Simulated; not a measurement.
Barrier of one jump, B in Si₂Mo

Method: DFT PBE, scalar-relativistic, plane waves, PAW. Settings: 420 eV cutoff, 4×4×3 k-mesh, shifted by half a step, Gaussian smearing of 0.10 eV, no spin polarisation.

In a supercell of 24 host sites, interstitial B hops to an equivalent place, moving 2.27 Å between the relaxed ends. Climbing-image nudged elastic band at fixed cell with images 0 (start) to 6 (end), the path measured over all atoms, converged to 0.05 eV/Å; the order of the saddle wasn't checked, and the small cell leaves errors of about a tenth of an eV. At the top the atom squeezes straight between two others, where symmetry can hold a band on a ridge, so a bent path, such as one by way of a neighbouring hole, may have a much lower barrier.

Start:

```yaml
crystal:
  lattice:
    - [-6.43369, 0.00000, 0.00000]
    - [0.00000, -6.43369, 0.00000]
    - [0.00000, 0.00000, 7.87302]
  atoms:
    - { symbol: Si, position: [0.75000, 0.75166, 0.83113] }
    - { symbol: Si, position: [0.49624, 0.50000, 0.33709] }
    - { symbol: Si, position: [0.25000, 0.75468, 0.83345] }
    - { symbol: Si, position: [0.00376, 0.50000, 0.33709] }
    - { symbol: Si, position: [0.75000, 0.24834, 0.83113] }
    - { symbol: Si, position: [0.46459, 0.00000, 0.34093] }
    - { symbol: Si, position: [0.25000, 0.24532, 0.83345] }
    - { symbol: Si, position: [0.03541, 0.00000, 0.34093] }
    - { symbol: Si, position: [0.75000, 0.71458, 0.15907] }
    - { symbol: Si, position: [0.50468, 0.50000, 0.66655] }
    - { symbol: Si, position: [0.25000, 0.74624, 0.16291] }
    - { symbol: Si, position: [0.99532, 0.50000, 0.66655] }
    - { symbol: Si, position: [0.75000, 0.28541, 0.15907] }
    - { symbol: Si, position: [0.50167, 0.00000, 0.66887] }
    - { symbol: Si, position: [0.25000, 0.25376, 0.16291] }
    - { symbol: Si, position: [0.99833, 0.00000, 0.66887] }
    - { symbol: Mo, position: [0.49755, 0.50000, 0.99786] }
    - { symbol: Mo, position: [0.25000, 0.25245, 0.50214] }
    - { symbol: Mo, position: [0.00245, 0.50000, 0.99786] }
    - { symbol: Mo, position: [0.75000, 0.25329, 0.49780] }
    - { symbol: Mo, position: [0.49671, 0.00000, 0.00220] }
    - { symbol: Mo, position: [0.25000, 0.74755, 0.50214] }
    - { symbol: Mo, position: [0.00329, 0.00000, 0.00220] }
    - { symbol: Mo, position: [0.75000, 0.74671, 0.49780] }
    - { symbol: B, position: [0.75000, 0.00000, 0.24999] }
```

Atom 25 jumps to (-6.434, 1.608, 1.968) Å.

Give the energy along the band and the structure at its top.

| image | path (Å) | E − E(0) (eV) | B x (Å) | B y (Å) | B z (Å) | force on B (eV/Å) |
| --- | --- | --- | --- | --- | --- | --- |
| 0 | 0.00 | 0.000 | -4.825 | 0.000 | 1.968 | 0.00 |
| 1 | 0.45 | 0.518 | -5.052 | 0.226 | 1.968 | 1.96 |
| 2 | 0.89 | 1.768 | -5.331 | 0.505 | 1.968 | 2.53 |
| 3 | 1.34 | 2.441 | -5.629 | 0.804 | 1.968 | 0.00 |
| 4 | 1.79 | 1.768 | -5.928 | 1.103 | 1.968 | 2.53 |
| 5 | 2.23 | 0.518 | -6.207 | 1.382 | 1.968 | 1.96 |
| 6 | 2.68 | 0.000 | -6.434 | 1.608 | 1.968 | 0.00 |

Barrier 2.44 eV. Image 3:
```yaml
crystal:
  lattice:
    - [-6.43369, 0.00000, 0.00000]
    - [0.00000, -6.43369, 0.00000]
    - [0.00000, 0.00000, 7.87302]
  atoms:
    - { symbol: Si, position: [0.75151, 0.75151, 0.82928] }
    - { symbol: Si, position: [0.49715, 0.49715, 0.33808] }
    - { symbol: Si, position: [0.24814, 0.74854, 0.83273] }
    - { symbol: Si, position: [0.00372, 0.50188, 0.33463] }
    - { symbol: Si, position: [0.74854, 0.24814, 0.83273] }
    - { symbol: Si, position: [0.50188, 0.00372, 0.33463] }
    - { symbol: Si, position: [0.24287, 0.24287, 0.83307] }
    - { symbol: Si, position: [0.04487, 0.04487, 0.36301] }
    - { symbol: Si, position: [0.70512, 0.70512, 0.13700] }
    - { symbol: Si, position: [0.50713, 0.50713, 0.66693] }
    - { symbol: Si, position: [0.24811, 0.74628, 0.16537] }
    - { symbol: Si, position: [0.00146, 0.50186, 0.66727] }
    - { symbol: Si, position: [0.74628, 0.24811, 0.16537] }
    - { symbol: Si, position: [0.50186, 0.00146, 0.66727] }
    - { symbol: Si, position: [0.25285, 0.25285, 0.16192] }
    - { symbol: Si, position: [0.99849, 0.99849, 0.67072] }
    - { symbol: Mo, position: [0.48701, 0.48701, 0.99290] }
    - { symbol: Mo, position: [0.26299, 0.26299, 0.50710] }
    - { symbol: Mo, position: [0.99985, 0.49511, 0.99758] }
    - { symbol: Mo, position: [0.75015, 0.25489, 0.50242] }
    - { symbol: Mo, position: [0.49511, 0.99985, 0.99758] }
    - { symbol: Mo, position: [0.25489, 0.75015, 0.50242] }
    - { symbol: Mo, position: [0.99683, 0.99683, 0.00036] }
    - { symbol: Mo, position: [0.75317, 0.75317, 0.49964] }
    - { symbol: B, position: [0.87500, 0.87500, 0.24999] }
```

Cost: 1 run of about 22 core-minutes, on Intel Xeon 6975P-C (Granite Rapids) (shared hosts).